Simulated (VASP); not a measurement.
# NaCrO2 (R-3m) in VASP: single point with PBEsol+U

Aim: the single point of NaCrO2 with PBEsol+U.

All numbers are computed with VASP 6.6.1; they aren't measurements. Logs are shortened: lines on timing, memory, paths and dates and some standing lists are left out, and cuts for length are marked.

## Step 1: The structure

Symmetry: R-3m, No. 166, trigonal system. The conventional cell has a = 2.991 Å, b = 2.991 Å, c = 15.762 Å, α = 90.00°, β = 90.00°, γ = 120.00°. Na (site symmetry -3m) is surrounded by 6 O at 2.34 Å. Cr (site symmetry -3m) is surrounded by 6 O at 2.02 Å. O (site symmetry 3m) has 3 Cr at 2.02 Å as nearest neighbours.

The cell is a database's computed one.

## Step 2: Single point, PBEsol+U, collinear spin, typed start

File INCAR:

```
SYSTEM = NaCrO2
PREC = Accurate
ENCUT = 520
EDIFF = 1E-6
ISMEAR = 0
SIGMA = 0.1
LREAL = .FALSE.
LASPH = .TRUE.
NELM = 150
ALGO = Normal
ISIF = 2
LWAVE = .FALSE.
LCHARG = .TRUE.
ISPIN = 2
MAGMOM = 0 3 0 0
LORBIT = 11
LMAXMIX = 4
LDAU = .TRUE.
LDAUTYPE = 2
LDAUL = -1 2 -1
LDAUU = 0 3.7 0
LDAUJ = 0 0 0
LDAUPRINT = 1
GGA = PS
LELF = .TRUE.
LVHAR = .TRUE.
NBANDS = 28
```

File KPOINTS:

```
regular mesh
0
G
  9 9 9
  0 0 0
```

File POSCAR:

```
NaCrO2
1.0
    1.4954021920      0.8633708580      5.2541103960
   -1.4954021920      0.8633708580      5.2541103960
    0.0000000000     -1.7267417160      5.2541103960
Na Cr O
1 1 2
Direct
    0.5000000000      0.5000000000      0.5000000000
    0.0000000000      0.0000000000      0.0000000000
    0.2671962800      0.2671962800      0.2671962800
    0.7328037200      0.7328037200      0.7328037200
```

Potentials or basis: VASP PAW PBE potentials, release 64 (Na_pv, Cr_pv, O).

On the command line:

```sh
$ cat potpaw_PBE.64/Na_pv/POTCAR potpaw_PBE.64/Cr_pv/POTCAR potpaw_PBE.64/O/POTCAR > POTCAR
$ mpirun -np 1 vasp_std > vasp.out
```

OUTCAR:

```text
SYSTEM = NaCrO2
   PREC = Accurate
   ENCUT = 520
   EDIFF = 1E-6
   ISMEAR = 0
   LREAL = .FALSE.
   LASPH = .TRUE.
   NELM = 150
   ISIF = 2
   ISPIN = 2
   LORBIT = 11
   GGA = PS

 ion  position               nearest neighbor table
   1  0.500  0.500  0.500-   3 2.34   4 2.34   3 2.34   3 2.34   4 2.34   4 2.34
   2  0.000  0.000  0.000-   4 2.02   3 2.02   4 2.02   4 2.02   3 2.02   3 2.02
   3  0.267  0.267  0.267-   2 2.02   2 2.02   2 2.02   1 2.34   1 2.34   1 2.34
   4  0.733  0.733  0.733-   2 2.02   2 2.02   2 2.02   1 2.34   1 2.34   1 2.34

  LATTYP: Found a trigonal (rhomboedric) cell.
 ALAT       =     5.5305798075
 COS(alpha) =     0.8537807022

  Lattice vectors:

 A1 = (   1.4954021920,   0.8633708580,   5.2541103960)
 A2 = (  -1.4954021920,   0.8633708580,   5.2541103960)
 A3 = (   0.0000000000,  -1.7267417160,   5.2541103960)

Analysis of symmetry for initial positions (statically):
=====================================================================
 Subroutine PRICEL returns:
 Original cell was already a primitive cell.

 Routine SETGRP: Setting up the symmetry group for a
 trigonal (rhombohedral) supercell.

 Subroutine GETGRP returns: Found 12 space group operations
 (whereof 12 operations were pure point group operations)
 out of a pool of 12 trial point group operations.

The static configuration has the point symmetry D_3d.

Analysis of symmetry for dynamics (positions and initial velocities):
=====================================================================
 Subroutine PRICEL returns:
 Original cell was already a primitive cell.

 Routine SETGRP: Setting up the symmetry group for a
 trigonal (rhombohedral) supercell.

 Subroutine GETGRP returns: Found 12 space group operations
 (whereof 12 operations were pure point group operations)
 out of a pool of 12 trial point group operations.

The dynamic configuration has the point symmetry D_3d.

Analysis of structural, dynamic, and magnetic symmetry:
=====================================================================
 Subroutine PRICEL returns:
 Original cell was already a primitive cell.

 Routine SETGRP: Setting up the symmetry group for a
 trigonal (rhombohedral) supercell.

 Subroutine GETGRP returns: Found 12 space group operations
 (whereof 12 operations were pure point group operations)
 out of a pool of 12 trial point group operations.

The overall configuration has the point symmetry D_3d.

 Subroutine INISYM returns: Found 12 space group operations
 (whereof 12 operations are pure point group operations),
 and found     1 'primitive' translations

----------------------------------------------------------------------------------------

                                     Primitive cell

  volume of cell :      40.7011

  direct lattice vectors                    reciprocal lattice vectors
     1.495402192  0.863370858  5.254110396     0.334358210  0.193041803  0.063442392
    -1.495402192  0.863370858  5.254110396    -0.334358210  0.193041803  0.063442392
     0.000000000 -1.726741716  5.254110396     0.000000000 -0.386083605  0.063442392

  length of vectors
     5.530579808  5.530579808  5.530579808     0.391261405  0.391261405  0.391261405

  position of ions in fractional coordinates (direct lattice)
     0.500000000  0.500000000  0.500000000
     0.000000000  0.000000000  0.000000000
     0.267196280  0.267196280  0.267196280
     0.732803720  0.732803720  0.732803720

[... 77 lines left out ...]
   NELM   =    150;   NELMIN=  2; NELMDL= -5     # of ELM steps
   EDIFF  = 0.1E-05   stopping-criterion for ELM
   LREAL  =      F    real-space projection
[... 7 lines left out ...]
   TEBEG  =    0.0;   TEEND  =   0.0 temperature during run
   PSTRESS=    0.0 pullay stress
   NELECT =      31.0000    total number of electrons
   NUPDOWN=      -1.0000    fix difference up-down
   EMIN   =  10.00;   EMAX   =-10.00  energy-range for DOS
   EFERMI =   0.00;   METHOD = LEGACY
   ISMEAR =     0;   SIGMA  =   0.10  broadening in eV -4-tet -1-fermi 0-gaus
   EFERMI_NEDOS =   21; number of points for ismear=-14 and -15
   IALGO  =     38    algorithm
   IMIX   =      4    mixing-type and parameters
     AMIX     =   0.40;   BMIX     =  1.00
     AMIX_MAG =   1.60;   BMIX_MAG =  1.00
  volume/ion in A,a.u.               =      10.18        68.67
  Fermi-wavevector in a.u.,A,eV,Ry     =   1.495065  2.825263 30.412011  2.235220
  Thomas-Fermi vector in A             =   2.607258
   LORBIT       =     11    0 simple, 1 ext, 2 COOP (PROOUT), +10 PAW based schemes
 LDA+U is selected, type is set to LDAUTYPE =  2
   angular momentum for each species LDAUL =    -1    2   -1
   U (eV)           for each species LDAUU =   0.0  3.7  0.0
   J (eV)           for each species LDAUJ =   0.0  0.0  0.0
   GGA     = PS    functional components
   LHFCALC =     F    Hartree Fock is set to
   AEXX    =    0.0000 exact exchange contribution
   IVDW    =     0    specifies the selected vdW correction
   LEPSILON=     F    determine dielectric tensor
   LRPA    =     F    only Hartree local field effects (RPA)
 spin polarized calculation
 Gauss-broadening in eV      SIGMA  =   0.10
  energy-cutoff  :      520.00
  volume of cell :       40.70
 maximum number of plane-waves:      1121
 NGX is ok and might be reduce to    42
   NGX = 21   NGY = 21   NGZ = 21

atom =   2  type =  2  l = 2

 onsite density matrix

spin component  1

  0.7119 -0.0000  0.0000 -0.3075  0.0000
 -0.0000  0.5544  0.0000  0.0000 -0.3075
  0.0000  0.0000  0.9473 -0.0000 -0.0000
 -0.3075  0.0000 -0.0000  0.5544  0.0000
  0.0000 -0.3075 -0.0000  0.0000  0.7119

spin component  2

  0.1172 -0.0000 -0.0000  0.0791  0.0000
 -0.0000  0.1449 -0.0000  0.0000  0.0791
 -0.0000 -0.0000  0.0486  0.0000 -0.0000
  0.0791  0.0000  0.0000  0.1449  0.0000
  0.0000  0.0791 -0.0000  0.0000  0.1172

 occupancies and eigenvectors

  o =  0.0486  v =  0.0000  0.0000  0.0000  0.0000  0.0000  0.0000  0.0000 -1.0000 -0.0000 -0.0000      0.0000  0.0000  0.0000  0.0000  0.0000  0.0000  0.0000  0.0000  0.0000  0.0000
  o =  0.0508  v =  0.0000  0.0000  0.0000  0.0000  0.0000  0.0000  0.6433  0.0000  0.0000 -0.7656      0.0000  0.0000  0.0000  0.0000  0.0000  0.0000  0.0000  0.0000  0.0000  0.0000
  o =  0.0508  v =  0.0000  0.0000  0.0000  0.0000  0.0000 -0.7656  0.0000 -0.0000  0.6433  0.0000      0.0000  0.0000  0.0000  0.0000  0.0000  0.0000  0.0000  0.0000  0.0000  0.0000
  o =  0.2114  v =  0.0000  0.0000  0.0000  0.0000  0.0000  0.0000  0.7656 -0.0000  0.0000  0.6433      0.0000  0.0000  0.0000  0.0000  0.0000  0.0000  0.0000  0.0000  0.0000  0.0000
  o =  0.2114  v =  0.0000  0.0000  0.0000  0.0000  0.0000  0.6433  0.0000 -0.0000  0.7656  0.0000      0.0000  0.0000  0.0000  0.0000  0.0000  0.0000  0.0000  0.0000  0.0000  0.0000
  o =  0.3158  v =  0.0000  0.7900  0.0000  0.0000  0.6131  0.0000  0.0000  0.0000  0.0000  0.0000      0.0000  0.0000  0.0000  0.0000  0.0000  0.0000  0.0000  0.0000  0.0000  0.0000
  o =  0.3158  v =  0.6131  0.0000 -0.0000  0.7900 -0.0000  0.0000  0.0000  0.0000  0.0000  0.0000      0.0000  0.0000  0.0000  0.0000  0.0000  0.0000  0.0000  0.0000  0.0000  0.0000
  o =  0.9473  v =  0.0000 -0.0000  1.0000  0.0000  0.0000  0.0000  0.0000  0.0000  0.0000  0.0000      0.0000  0.0000  0.0000  0.0000  0.0000  0.0000  0.0000  0.0000  0.0000  0.0000
  o =  0.9506  v =  0.0000 -0.6131 -0.0000  0.0000  0.7900  0.0000  0.0000  0.0000  0.0000  0.0000      0.0000  0.0000  0.0000  0.0000  0.0000  0.0000  0.0000  0.0000  0.0000  0.0000
  o =  0.9506  v = -0.7900  0.0000 -0.0000  0.6131 -0.0000  0.0000  0.0000  0.0000  0.0000  0.0000      0.0000  0.0000  0.0000  0.0000  0.0000  0.0000  0.0000  0.0000  0.0000  0.0000

 number of electron      30.9999998 magnetization       2.9999993

 Free energy of the ion-electron system (eV)
  ---------------------------------------------------
  ext. energy  EPLUGINS =         0.00000000
  ---------------------------------------------------
  free energy    TOTEN  =       -27.62735221 eV

  energy without entropy =      -27.62735221  energy(sigma->0) =      -27.62735221

 E-fermi :   4.9797     XC(G=0): -11.5152

 val. band max:        4.5199121915   @ k =  -0.4444   0.4444   0.3333
 cond. band min:       7.5017454438   @ k =   0.4444   0.2222   0.2222
 fundamental gap:      2.9818332523
 Fermi energy:         4.9796554380

 spin component 1

 k-point     1 :       0.0000    0.0000    0.0000
  band No.  band energies     occupation
      1     -38.8378      1.00000
      2     -38.7737      1.00000
      3     -38.7737      1.00000
      4     -17.3617      1.00000
      5     -17.1933      1.00000
      6     -17.1933      1.00000
[... 1433 lines left out ...]
     26      21.8212      0.00000
     27      22.2797      0.00000

 [... further k-points ...]

 [bands above 27 left out]

------------------------ aborting loop because EDIFF is reached ----------------------------------------

  FORCE on cell =-STRESS in cart. coord.  units (eV):
  Direction    XX          YY          ZZ          XY          YZ          ZX
  --------------------------------------------------------------------------------------
  -------------------------------------------------------------------------------------
  Total        0.7325580      0.7325580      0.7245993      0.0000000     -0.0000000      0.0000000
  in kB       28.8367813     28.8367812     28.5234892      0.0000000     -0.0000000      0.0000000
  external PRESSURE =      28.7323506 kB  Pullay stress =       0.0000000 kB

 VOLUME and BASIS-vectors are now :
 -----------------------------------------------------------------------------
  energy-cutoff  :      520.00
  volume of cell :       40.70
      direct lattice vectors                 reciprocal lattice vectors
     1.495402192  0.863370858  5.254110396     0.334358210  0.193041803  0.063442392
    -1.495402192  0.863370858  5.254110396    -0.334358210  0.193041803  0.063442392
     0.000000000 -1.726741716  5.254110396     0.000000000 -0.386083605  0.063442392

 POSITION                                       TOTAL-FORCE (eV/Angst)
 -----------------------------------------------------------------------------------
      0.00000      0.00000      7.88117         0.000000     -0.000000      0.000000
      0.00000      0.00000      0.00000         0.000000      0.000000      0.000000
      0.00000      0.00000      4.21164         0.000000      0.000000     -0.090849
      0.00000      0.00000     11.55069         0.000000     -0.000000      0.090849
 -----------------------------------------------------------------------------------
    total drift:                                0.000000      0.000000      0.000000

  FREE ENERGIE OF THE ION-ELECTRON SYSTEM (eV)
  ---------------------------------------------------
  free  energy   TOTEN  =       -27.6273522119 eV

  energy  without entropy=      -27.6273522119  energy(sigma->0) =      -27.62735221

 total charge

# of ion       s       p       d       tot
------------------------------------------
    1        0.069   6.013   0.000   6.082
    2        0.301   6.354   4.021  10.677
    3        1.547   3.488   0.000   5.035
    4        1.547   3.488   0.000   5.035
--------------------------------------------------
tot          3.464  19.343   4.021  26.828

 magnetization (x)

# of ion       s       p       d       tot
------------------------------------------
    1        0.000  -0.002   0.000  -0.001
    2        0.027   0.030   2.901   2.957
    3       -0.003  -0.026   0.000  -0.028
    4       -0.003  -0.026   0.000  -0.028
--------------------------------------------------
tot          0.022  -0.023   2.901   2.900
```

It took 6.5 min on 1 thread of Intel Xeon Platinum 8488C (Sapphire Rapids), shared host; peak memory 0.4 GiB.

What came out:

* Free energy: -27.6274 eV
* Pressure: 2.9 GPa
* Largest force: 0.091 eV/Å
* Band gap on the k mesh: 2.98 eV, indirect (least direct gap 3.01 eV)
* Net moment: 3.00 μB per cell
* Site moments: Na -0.00; Cr +2.96; O -0.03 μB
* Valence electrons inside the program's atomic spheres: Na 6.08; Cr 10.68; O 5.04

Forces on the atoms (eV/Å):
```
Na   0.000  0.000  0.000
Cr   0.000  0.000  0.000
O    0.000  0.000 -0.091
O    0.000  0.000  0.091
```

Levels at points of the mesh, in eV from the valence-band top:
Spin up:
| k point | band 15 | band 16 | band 17 | band 18 | band 19 | band 20 |
| --- | --- | --- | --- | --- | --- | --- |
| (0.00, 0.00, 0.00) | -1.10 | -1.10 | -0.42 | 3.98 | 3.98 | 4.34 |
Spin down:
```tsv
k point	band 10	band 11	band 12	band 13	band 14	band 15	band 16	band 17	band 18	band 19
(0.00, 0.00, 0.00)	-3.20	-3.20	-1.38	-1.13	-1.13	4.26	4.26	4.64	5.02	5.78
```

Eigenvalues of the final occupation matrices:
| site | spin | trace | eigenvalues |
| --- | --- | --- | --- |
| site 2 d | 1 | 3.48 | 0.32 0.32 0.95 0.95 0.95 |
| site 2 d | 2 | 0.57 | 0.05 0.05 0.05 0.21 0.21 |

Caveat: the PAW data sets were made with another functional, which shifts forces and pressure a little; an odd mesh through Γ misses points on the zone boundary, where band edges often lie; a cell with one magnetic atom can't hold antiferromagnetic order, which such compounds often take. The state reached can hang on the start; a lower one may exist.
